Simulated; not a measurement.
# CsH: the effect of functional

CsH:

```
Cs H
1.0
     0.00000    3.16660    3.16660
     3.16660    0.00000    3.16660
     3.16660    3.16660    0.00000
Cs H
1 1
Cartesian
  0.0000 0.0000 0.0000
  3.1666 3.1666 3.1666
```

The cell isn't the ideal one: volume scaled by 0.98.

Alike in all runs:

* Program: an electronic-structure code
* Task: single point
* Potentials or basis: all-electron LAPW, scalar-relativistic
* Basis error allowed: 0.001 eV/atom
* k mesh: 7 × 7 × 7
* Occupations: fermi-dirac, width 0.05 eV
* Spin: no spin polarisation

| functional | cutoff | gap on the mesh (eV) | pressure (GPa) |
| --- | --- | --- | --- |
| LDA | 100 eV (chosen from the basis error) | 2.21 | -1.1 |
| PBEsol | 100 eV (chosen from the basis error) | ? | ? |
| r2SCAN | 101 eV (chosen from the basis error) | 2.89 | 0.2 |

Task: What does the run with functional PBEsol give?

Result: gap on the mesh 2.39 eV; pressure -0.4 GPa.

Caveats: spin-orbit coupling is left out, which moves the levels of the heavy elements; an odd mesh through Γ misses points on the zone boundary, where band edges often lie.

Wall time of the runs with 2 atoms in the input: LDA single point, 1.7 s; PBEsol single point, 2.2 s; r2SCAN single point, 3.2 s. They ran on one thread of AMD EPYC 7R43 (Zen 3). The times give a sense of scale, and aren't a controlled comparison. The hosts were shared with other jobs. The program was a development build.
